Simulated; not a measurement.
# ScHO₂ under strains and displacements

Method: DFT PBEsol, scalar-relativistic, plane waves, PAW.

Plane waves to 420 eV, a k mesh through Γ of 9×9×9 on the computed 4-atom cell and Gaussian smearing (0.02 eV); no spin polarisation.

Reference cell:

```
Sc H O
1.0
     1.61659    0.93334    4.53092
    -1.61659    0.93334    4.53092
     0.00000   -1.86668    4.53092
Sc H O
1 1 2
Direct
  0.00000 0.00000 0.00000
  0.50000 0.50000 0.50000
  0.58970 0.58970 0.58970
  0.41030 0.41030 0.41030
```

Each variant moves atoms of this cell by the vectors given, if any (Å), and then applies a symmetric strain (tensor components, Cartesian axes). The reference cell isn't relaxed at this level. Energies are per atom at zero smearing, counted from the lowest variant. Pressure is positive in compression.

1. strain (xx yy zz yz xz xy, %) 1.27 1.27 -0.23 0.00 0.00 0.00; moves: O3 (0.000, 0.000, 0.085); O4 (0.000, 0.000, -0.085)
2. strain (xx yy zz yz xz xy, %) -3.03 -3.03 -0.03 0.00 0.00 0.00; moves: O3 (0.000, 0.000, -0.212); O4 (0.000, 0.000, 0.212)
3. no strain; moves: Sc1 (0.000, 0.000, 0.150)
4. strain (xx yy zz yz xz xy, %) 2.70 0.19 0.78 2.00 1.47 1.34; moves: Sc1 (0.017, 0.106, -0.017); H2 (-0.030, -0.027, -0.021); O3 (-0.008, 0.008, 0.112); O4 (0.021, -0.087, -0.074)
5. strain (xx yy zz yz xz xy, %) -2.02 -2.19 -2.25 -0.58 -1.00 0.15; moves: Sc1 (0.020, 0.011, -0.028); H2 (0.063, 0.036, -0.013); O3 (-0.022, -0.012, 0.046); O4 (-0.061, -0.035, -0.005)

| variant | ΔE (meV/atom) | P (GPa) | largest force (eV/Å) | gap on mesh (eV) | space group |
| --- | --- | --- | --- | --- | --- |
| 1 | 22.9 | -6.34 | 1.91 | 4.34 | R-3m |
| 2 | ? | ? | ? | ? | ? |
| 3 | 18.3 | -4.62 | 2.12 | 3.95 | R3m |
| 4 | 68.7 | -6.11 | 2.74 | 4.38 | P1 |
| 5 | 0.0 | 6.69 | 1.26 | 4.28 | Cm |

Problem. Give the withheld rows.

Solution.
```json
{"variant": "2", "ΔE (meV/atom)": "467.9", "P (GPa)": "12.15", "largest force (eV/Å)": "11.20", "gap on mesh (eV)": "2.55", "space group": "R-3m"}
```

An odd mesh misses points on the zone edge, so a gap read on it can be too wide.

Run times: 5 timed runs behind this (PBEsol single point; inputs of 4 atoms) took 5.2 to 39 s of wall time each (median 8.8 s), on one thread (processor not recorded). The program was a development build.
